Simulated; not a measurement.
HfTe2:

```
CELL_PARAMETERS angstrom
3.99240 0.00000 0.00000
-1.99620 3.45752 0.00000
0.00000 0.00000 7.03236
ATOMIC_POSITIONS crystal
Hf 0.00000 0.00000 0.00000
Te 0.66667 0.33333 0.75270
Te 0.33333 0.66667 0.24730
```

The cell is a database's computed one.

```yaml
Program: an electronic-structure code
Task: relaxation of cell and atoms
Functional: revPBE
Potentials_or_basis: built-in PAW polarizable
Cutoff: "420 eV (not typed: the program's choice for these potentials)"
k_mesh: 8 × 8 × 4
Occupations: fermi-dirac, width 0.1 eV
Spin: no spin polarisation
```

At the start: volume 32.36 Å³/atom.

Question: How do energy, volume and symmetry change on relaxing?

Answer: It ends after 20 steps and the volume is 45.10 Å³/atom (+39.4 %); space group P-3m1 (No. 164, to 0.05 Å).

The path:
| step | energy change (eV) | largest force (eV/Å) | volume (Å³) |
| --- | --- | --- | --- |
| 1 | 0.0000 | 0.2935 | 97.07 |
| 2 | -0.0049 | 0.4637 | 101.77 |
| 3 | -0.0365 | 0.0432 | 104.26 |
| 4 | -0.0472 | 0.0799 | 106.48 |
| 5 | -0.0564 | 0.0319 | 109.76 |
| 6 | -0.0597 | 0.0417 | 113.95 |
| 7 | -0.0606 | 0.0008 | 112.70 |
| 8 | -0.0678 | 0.0016 | 112.70 |
| 9 | -0.0726 | 0.0044 | 115.86 |
| 10 | -0.0772 | 0.0372 | 120.54 |
| 11 | -0.0785 | 0.0095 | 122.87 |
| 12 | -0.0781 | 0.0497 | 126.86 |
| 13 | -0.0788 | 0.0012 | 125.41 |
| 14 | -0.0816 | 0.0014 | 125.41 |
| 15 | -0.0820 | 0.0008 | 127.01 |
| 16 | -0.0824 | 0.0271 | 131.74 |
| 17 | -0.0824 | 0.0173 | 134.05 |
| 18 | -0.0823 | 0.0046 | 134.89 |
| 19 | -0.0823 | 0.0016 | 135.29 |
| 20 | -0.0837 | 0.0013 | 135.29 |

Final structure:
```xyz
3
Lattice="4.0159 0.0000 0.0000 -2.0080 3.4779 0.0000 0.0000 0.0000 9.6862" Properties=species:S:1:pos:R:3 pbc="T T T"
Hf    0.0000    0.0000    0.0000
Te    2.0080    1.1593    7.9153
Te    0.0000    2.3186    1.7709
```

Caveat: the volume moved by over 15 %; the plane-wave basis is chosen anew once the cell has moved, so the energies of steps on either side of that aren't comparable; this functional lacks dispersion, which binds the layers, so the pressure and a relaxed spacing across them are unreliable, and here the layers came unbound; the PAW data sets come from PBE, with cores solved anew for the run's functional, which leaves a small shift of forces and pressure.

Time and hardware: the revPBE cell relaxation behind this (3 atoms in its input) took 68 s on 2 threads of Arm Neoverse V2, with a peak memory of 0.56 GiB. The command was `dft run input.yaml --threads 2 --pin off --max-ram 5120MiB --backend cpu --events-out ev --progress --plain --runs-dir out`. The host was shared, and the program was a development build.
